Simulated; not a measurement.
**Point defect: C interstitial in AlP**

Level of theory: DFT PBE, scalar-relativistic, plane waves, PAW. (420 eV cutoff, 2×2×2 k-mesh, Gaussian smearing of 0.01 eV, collinear spin in charge +1 alone)

Host crystal, relaxed:

```xyz
2
Lattice="0.0000 2.7537 2.7537 2.7537 0.0000 2.7537 2.7537 2.7537 0.0000" Properties=species:S:1:pos:R:3 pbc="T T T"
Al    0.0000    0.0000    0.0000
P     4.1305    4.1305    4.1305
```

Supercell of 32 atoms, rows in host cell vectors: 1 1 1; 1 -3 1; 1 1 -3. Atoms relax at the host's cell, keeping the symmetry that the supercell leaves at the site. The cell is small, so energies carry finite-size errors of tenths of an eV. The host's Kohn–Sham gap is 1.63 eV.

Defect: C interstitial, charge 0.

Command:

```bash
dft run input.yaml --threads 4 --pin off --max-ram 10240MiB --backend cpu --events-out ev --progress --plain --runs-dir out
```

The input:

```yaml
crystal:
  lattice:
    - [5.5073398859, 5.5073398859, 5.5073398859]
    - [-5.5073398859, 5.5073398859, -5.5073398859]
    - [-5.5073398859, -5.5073398859, 5.5073398859]
  atoms:
    - { symbol: Al, position: [0.5, 0.75, 0.75] }
    - { symbol: Al, position: [0.5, 0.5, 0.0] }
    - { symbol: Al, position: [0.75, 0.5, 0.75] }
    - { symbol: Al, position: [0.5, 0.25, 0.25] }
    - { symbol: Al, position: [0.75, 0.25, 0.0] }
    - { symbol: Al, position: [0.0, 0.25, 0.75] }
    - { symbol: Al, position: [0.5, 0.0, 0.5] }
    - { symbol: Al, position: [0.75, 0.0, 0.25] }
    - { symbol: Al, position: [0.0, 0.0, 0.0] }
    - { symbol: Al, position: [0.25, 0.0, 0.75] }
    - { symbol: Al, position: [0.75, 0.75, 0.5] }
    - { symbol: Al, position: [0.0, 0.75, 0.25] }
    - { symbol: Al, position: [0.25, 0.75, 0.0] }
    - { symbol: Al, position: [0.0, 0.5, 0.5] }
    - { symbol: Al, position: [0.25, 0.5, 0.25] }
    - { symbol: Al, position: [0.25, 0.25, 0.5] }
    - { symbol: P, position: [0.75, 0.0, 0.0] }
    - { symbol: P, position: [0.75, 0.75, 0.25] }
    - { symbol: P, position: [0.0, 0.75, 0.0] }
    - { symbol: P, position: [0.75, 0.5, 0.5] }
    - { symbol: P, position: [0.0, 0.5, 0.25] }
    - { symbol: P, position: [0.25, 0.5, 0.0] }
    - { symbol: P, position: [0.75, 0.25, 0.75] }
    - { symbol: P, position: [0.0, 0.25, 0.5] }
    - { symbol: P, position: [0.25, 0.25, 0.25] }
    - { symbol: P, position: [0.5, 0.25, 0.0] }
    - { symbol: P, position: [0.0, 0.0, 0.75] }
    - { symbol: P, position: [0.25, 0.0, 0.5] }
    - { symbol: P, position: [0.5, 0.0, 0.25] }
    - { symbol: P, position: [0.25, 0.75, 0.75] }
    - { symbol: P, position: [0.5, 0.75, 0.5] }
    - { symbol: P, position: [0.5, 0.5, 0.75] }
    - { symbol: C, position: [0.25, 0.0, 0.0] }
  host:
    lattice:
      - [0.0, 2.7536699429, 2.7536699429]
      - [2.7536699429, 0.0, 2.7536699429]
      - [2.7536699429, 2.7536699429, 0.0]
    atoms:
      - { symbol: Al, position: [0.0, 0.0, 0.0] }
      - { symbol: P, position: [0.75, 0.75, 0.75] }
basis:
  ecutwfc: 420
  xc_grid: 2
kpoints:
  mp_grid: { grid: [2, 2, 2], shift: [0.0, 0.0, 0.0] }
hamiltonian:
  xc: pbe
scf:
  occupations: { method: gaussian, width: 0.01 }
output:
  forces: true
  stress: false
  eigenvalues: true
  charged_corrections:
    defect_position: [0.25, 0.0, 0.0]
    epsilon: [[10.3826, 0.0, 0.0], [0.0, 10.3826, 0.0], [0.0, 0.0, 10.3826]]
  write_density: true
  write_potential: true
  elf: true
  volumetric_format: npy
relax:
  adjacent_minimum: "off"
  f_tol: 0.025
  max_steps: 45
```

From the output:

```
Warning: RAYON_NUM_THREADS=4 ignored (pool sized by the plan → 4); use --threads N
Crystal: 33 atoms, lattice volume = 668.168 Å³
Basis set: ecut = 420 eV, 13067 PW (Γ), exchange–correlation on 128×128×128 points (8 copies of the dense FFT grid, shifted against one another)
Bands: 99, of which v1, the nominal top of the filled ones, is band 66 counted from 1 (65 counted from 0)
Symmetry: 24 space group operations
Space group: I-43m (ITA 217), of the structure as read, at distance tolerance 8.7e-5 Å
k-points: 3 of 8
relax step   1: F+E_penalty+E_count = -20955.33231644 eV  Δ(F+E_penalty+E_count) = +0.000e0 eV  max|allowed force component| = 3.435e-1 eV/Å  Δτ_max = 0.0000 Å
relax step   2: F+E_penalty+E_count = -20955.47945727 eV  Δ(F+E_penalty+E_count) = -1.471e-1 eV  max|allowed force component| = 2.125e-1 eV/Å  Δτ_max = 0.0531 Å
relax step   3: F+E_penalty+E_count = -20955.54179180 eV  Δ(F+E_penalty+E_count) = -6.233e-2 eV  max|allowed force component| = 3.481e-2 eV/Å  Δτ_max = 0.0711 Å
relax step   4: F+E_penalty+E_count = -20955.54293520 eV  Δ(F+E_penalty+E_count) = -1.143e-3 eV  max|allowed force component| = 8.561e-3 eV/Å  Δτ_max = 0.0065 Å
SCF converged after 6 iterations
Free energy (F): -20955.542935 eV
E sigma→0 (E₀):  -20955.541429 eV
Fermi energy:    5.694108 eV
```

The relaxation gained 0.21 eV in 4 steps. The run took 21 s on 4 threads of Intel(R) Xeon(R) Platinum 8175M CPU @ 2.50GHz (Skylake/Cascade Lake) (shared host), peak memory 1.4 GiB.